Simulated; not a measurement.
Settings compared: Zr$_{6}$Al$_{2}$Fe

The command:

```bash
dft run input.yaml --threads 1 --pin off --max-ram 2560MiB --backend cpu --events-out ev --progress --plain --runs-dir out
```

Input:

```yaml
crystal:
  lattice:
    - [7.930789, 0.0, 0.0]
    - [-3.965395, 6.868268, 0.0]
    - [0.0, 0.0, 3.36458]
  atoms:
    - { symbol: Zr, position: [0.2531, 0.0, 0.5] }
    - { symbol: Zr, position: [0.7469, 0.7469, 0.5] }
    - { symbol: Zr, position: [0.0, 0.2531, 0.5] }
    - { symbol: Al, position: [0.3333, 0.6667, 0.5] }
    - { symbol: Al, position: [0.6667, 0.3333, 0.5] }
    - { symbol: Fe, position: [0.0, 0.0, 0.0] }
    - { symbol: Zr, position: [0.6035, 0.0, 0.0] }
    - { symbol: Zr, position: [0.3965, 0.3965, 0.0] }
    - { symbol: Zr, position: [0.0, 0.6035, 0.0] }
  symmetry: { tolerance: 0.0003 }
kpoints:
  mp_grid: { grid: [3, 3, 5], shift: [0, 0, 0] }
magnetization:
  spin_polarized: false
scf:
  occupations: { method: fermi_dirac }
hamiltonian:
  pseudopotentials: { kind: paw }
  xc: pbe
basis:
  ecutwfc: 420
output:
  forces: true
  stress: true
  eigenvalues: true
  write_density: true
  write_potential: true
  elf: true
  volumetric_format: npy
```

Origin of the cell: a database entry, scaled a little.

The smearing width isn't typed, so it takes its default of 0.1 eV.

Output of this run (shortened):

```
SCF iter   1: F=—  HF=-30661.389177 eV  Δρ=2.87e-3  dr2=1.98e-2
SCF iter   2: F=—  HF=-30661.393428 eV  Δρ=2.69e-3  dr2=1.88e-2
SCF iter   3: F=—  HF=-30661.393078 eV  Δρ=1.01e-3  dr2=3.21e-3
SCF iter   4: F=—  HF=-30661.393019 eV  Δρ=3.44e-4  dr2=1.64e-4
SCF iter   5: F=—  HF=-30661.393013 eV  Δρ=2.29e-4  dr2=1.01e-4
SCF iter   6: F=—  HF=-30661.392983 eV  Δρ=8.24e-5  dr2=1.24e-5
SCF iter   7: F=—  HF=-30661.393168 eV  Δρ=2.57e-5  dr2=1.28e-6
SCF iter   8: F=-30661.393168 eV  HF=-30661.393168 eV  Δρ=2.35e-6  dr2=9.09e-9
SCF 1 converged in 8 iterations: F = -30661.393168 eV  dr2 = 9.09e-9
SCF converged after 8 iterations
Free energy (F): -30661.393168 eV
Harris-Foulkes:  -30661.393168 eV  (|F-HF|=8.08e-9)
Internal energy: -30661.018878 eV  (E = F + TS)
E sigma→0 (E₀):  -30661.206023 eV
Entropy (-TS):   -0.374291 eV (-41.588 meV/atom)
Fermi energy:    12.843471 eV
--- Per-component energies (eV) ---
  E_band       = -890.862193
  E_kinetic    = 2396.970247
  E_local      = -8271.551309  (includes V_loc(G=0)·N_el)
  E_nonlocal   = 717.152606
  E_hartree    = 3205.903550
  E_xc         = -1167.614307
  E_vxc        = -1355.608900  (∫ρ·V_xc dr)
  E_paw        = -20025.249848  (= ΣΔE_a)
  E_vpaw       = -789.640752  (= ΣTr[D̂ρ^β])
  E_aug_tail   = 0.001004  (compensation charges beyond the density's cutoff)
  E_ewald      = -7516.630821
  E_smearing   = -0.374291  (= −TS)
  Σ components = -30661.393168   (vs F -30661.393168, Δ=0.00e0)
--- Forces (eV/Å), atoms counted from 1 ---
  atom   1  Zr    -0.330427    -0.000000     0.000000
  atom   2  Zr     0.165213     0.286158     0.000000
  atom   3  Zr     0.165213    -0.286158     0.000000
  atom   4  Al     0.000000    -0.000000     0.000000
  atom   5  Al     0.000000     0.000000     0.000000
  atom   6  Fe    -0.000000     0.000000     0.000000
  atom   7  Zr     0.008263     0.000000     0.000000
  atom   8  Zr    -0.004132    -0.007156     0.000000
  atom   9  Zr    -0.004132     0.007156     0.000000
  max |Σ_I F_I| component: 8.07e-17 eV/Å
--- Stress (GPa, compression-positive) ---
       -0.877995       0.000000       0.000000
        0.000000      -0.877995       0.000000
        0.000000       0.000000      -1.487457
  P = ⅓ Tr σ = -1.0811 GPa (-10.811 kbar)
```

The same input was run again with these changes:

1. `basis.ecutrho_ratio` default → 12
2. `scf.eigensolver.kind` default → davidson; `basis.precision` default → f64
3. `hamiltonian.dispersion` default → d3bj
4. `magnetization` { spin_polarized: false } → { spin_polarized: true, initial_magnetization: 7 }; `scf.max_iter` default → 75; typed moments: none

```
 run        end  SCF iterations  P (GPa)  max force component (eV/Å)  moment (μB)  ΔE(σ→0) (meV/atom)
base  converged               8    -1.08                       0.330            –                   0
   1  converged               8    -1.08                       0.330            –                0.00
   2  converged               7    -1.08                       0.330            –                0.00
   3  converged               8    -4.92                       0.323            –                   –
   4  converged              17    -1.08                       0.330         0.00                0.00
```

Energies are compared only where functional, datasets, charge and starting cell are the same.

Caveats of the base run: no spin polarisation, so a magnetic state may lie lower; the k mesh is coarse if the cell is a metal.

Run 4: a starting moment was lost; no moments, though an odd count or open d shells may carry them.

Time of the base run: 5.8 s of wall time on 1 CPU thread(s) of a shared host, from the program's own first density.
